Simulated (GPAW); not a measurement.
Ga:

```
CELL_PARAMETERS angstrom
2.77842 0.00000 0.00000
0.00000 3.28161 0.00000
-1.34343 0.00000 3.99027
ATOMIC_POSITIONS crystal
Ga 0.13460 0.75000 0.77017
Ga 0.86540 0.25000 0.22983
```

This isn't the form of Ga at room conditions, which is orthorhombic.

| Item | Value |
| --- | --- |
| Program | GPAW 26.7.0 |
| Task | relaxation of cell and atoms |
| Functional | PBEsol |
| Dispersion | D4 |
| Potentials or basis | PAW data sets generated in the run's folder for this functional |
| Cutoff | 600 eV |
| Basis | pw |
| k mesh | 9 × 7 × 6 |
| Occupations | fermi-dirac, width 0.05 eV |
| Spin | no spin polarisation |

At the start: pressure -2.2 GPa; volume 18.19 Å³/atom.

Where does the relaxation end?

Over 6 steps the energy falls by 6.7 meV/atom and the volume is 17.53 Å³/atom (-3.6 %); space group P2_1/m (No. 11, to 0.05 Å).

The path:
```
step  energy change (eV)  largest force (eV/Å)  pressure (GPa)  volume (Å³)
   1              0.0000                0.0695           -2.22        36.38
   2             -0.0033                0.0554           -1.93        36.19
   3             -0.0129                0.0458            0.35        34.91
   4             -0.0131                0.0254           -0.03        35.09
   5             -0.0131                0.0220           -0.01        35.08
   6             -0.0134                0.0120            0.06        35.05
```

Final structure:
```
Ga
1.0
     2.76657    0.00000    0.00748
     0.00000    3.24268    0.00000
    -1.32690    0.00000    3.90394
Ga
2
Direct
  0.13385 0.75000 0.76960
  0.86615 0.25000 0.23040
```

Caveat: the real-space grid changes only in steps as the cell moves; pairwise dispersion overbinds metals, which lowers pressure and volume.

Run time: the PBEsol+D4 cell relaxation behind this (2 atoms in its input) needed 2 min of wall time on one thread of Arm Neoverse V2. The host was shared with other jobs, which can slow a run.
